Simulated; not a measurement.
Runs of the program on Mo2C. It takes space group P-3m1 (No. 164, trigonal). Conventional cell: a = 3.056 Å, b = 3.056 Å, c = 4.639 Å, α = 90.00°, β = 90.00°, γ = 120.00°. Mo (site symmetry 3m) is surrounded by 3 C at 2.11 Å. C (site symmetry -3m) is surrounded by 6 Mo at 2.11 Å. The cell comes from a database or a generator and needn't be the stable form of this composition.

```tsv
screening (1/Å)	gap on the mesh (eV)	pressure (GPa)	largest force (eV/Å)
0.3	none	-6.2	0.41
0.2	none	-7.0	(a)
0.1	none	(b)	0.43
0.15	none	(c)	0.45
```

Alike in all rows: task single point; level HSE06 form with a typed share of exact exchange; potentials or basis built-in PAW; no spin polarisation; cell as given; k mesh 5 × 5 × 3; cutoff (eV) 420; smearing fermi-dirac 0.05 eV; the mesh is coarse, so values aren't converged.

Fill in the values left out.

(a) 0.44; (b) -7.4; (c) -7.2.

Caveats: all runs use coarse meshes; the PAW data sets come from PBE, with cores solved anew for the run's functional, which leaves a small shift of forces and pressure; the thresholds are loose for stress.

A k mesh can miss the band edges, and the runs leave out spin-orbit coupling on Mo.

A gap of «none» marks a metal or a gap under the smearing width.

Cost: 4 timed runs behind this (inputs of 3 atoms) took 7.3 to 10 s of wall time each, on 2 threads of Intel Xeon 6975P-C (Granite Rapids). Launch command: `dft run input.yaml --threads 2 --pin off --max-ram 5632MiB --backend cpu --events-out ev --progress --plain --runs-dir out`. The hosts were shared, and the program was a development build.
